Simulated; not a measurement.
# CaF$_{2}$: how the free axis answers a strain

CaF$_{2}$, Fm-3m, a = 5.439 Å. The program: r2SCAN, PAW, 500 eV, Γ-centred 6×6×4 mesh on 6 atoms, Gaussian smearing 0.02 eV; no spin polarisation. Series: uniaxial strain along c, with a, b and atoms relaxed; x is the strain in per cent. The axes a, b, c are those of the computed cell (3.846, 3.846, 5.439 Å), along [1 1 0], [-1 1 0], [0 0 1] of the cell named above. y is the change of a in per cent of 3.846 Å.

| x (%) | y (%) |
| --- | --- |
| -6.0 | 1.43 |
| -4.0 | 0.93 |
| -2.0 | 0.46 |
| 0.0 | 0.00 |
| 2.0 | -0.43 |
| 4.0 | ? |
| 6.0 | -1.19 |

Fit y = c1 x + c2 x² to the other rows, say what c1 measures, and predict the missing y.

Least squares on the rows shown. y = −0.2188 x + 0.003346 x². So −c1 = 0.219 is Poisson's ratio for this pair of axes. At x = 4.0 the fit asked for gives -0.82 %. The run gave -0.83 %, so the fit is 0.01 % too high, within twice the rms miss on the fitted rows (0.005 %).

Timing: 14 of the runs behind this (inputs of 6 atoms) took 5.9 to 63 s of wall time each (median 51 s), on one thread of AMD EPYC (Zen 3) or Intel Xeon Platinum 8488C (Sapphire Rapids). The hosts were shared with other jobs. The program was a development build.
